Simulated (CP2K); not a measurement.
Crystal: NbRu.

```xyz
2
Lattice="2.8468 0.0000 0.0000 0.9638 2.6787 0.0000 -0.0119 -0.0083 4.2371" Properties=species:S:1:pos:R:3 pbc="T T T"
Ru    1.8994    1.3352    2.1185
Nb    0.0000    0.0000    0.0000
```

The cell comes from a database or a generator and needn't be the stable form of this composition.

```yaml
Program: CP2K 2026.2
Task: single point
Functional: PBEsol
Potentials_or_basis: POTENTIAL_UZH Ru GTH-PBE-q16, Nb GTH-PBE-q13; TZVP-MOLOPT-PBE-GTH basis
Density_cutoff: 6123 eV
k_mesh: 10 × 10 × 6
Occupations: fermi-dirac, width 0.05 eV
Spin: no spin polarisation
```

On this cell: pressure -7.9 GPa; largest force under 0.003 eV/Å; band gap on the k mesh none (metal or under the smearing width).

The same run follows on a disturbed copy (atoms moved at random, drawn with an rms of 0.05 Å):

```
Ru Nb
1.0
     2.84677    0.00000    0.00000
     0.96381    2.67865    0.00000
    -0.01185   -0.00833    4.23709
Ru Nb
1 1
Direct
  0.50748 0.51114 0.50781
  0.00556 0.99385 0.01102
```

What does the disturbed cell give?

The energy (extrapolated to zero smearing) moves by +2.4 meV/atom; pressure -7.8 GPa; largest force 0.197 eV/Å; band gap on the k mesh none (metal or under the smearing width).

Forces on the atoms (eV/Å):
```
Ru  -0.053 -0.147  0.119
Nb   0.052  0.147 -0.119
```

Stress tensor (GPa, compression positive):
```
-8.20 -0.53  0.17
-0.53 -7.86  0.08
 0.17  0.08 -7.36
```

Caveats: the potentials were made for another functional, which shifts forces and pressure; the basis of atomic orbitals isn't converged, which shifts pressures, moduli and gaps.

Of two timed runs behind this (PBEsol single point; inputs of 2 atoms), the shorter took 2 min of wall time and the longer 2.2 min, on one thread of Arm Neoverse V2. Launch command: `OMP_NUM_THREADS=1 cp2k.psmp -i nbru_scf.inp -o nbru_scf.out`. The hosts were shared with other jobs, which can slow a run.
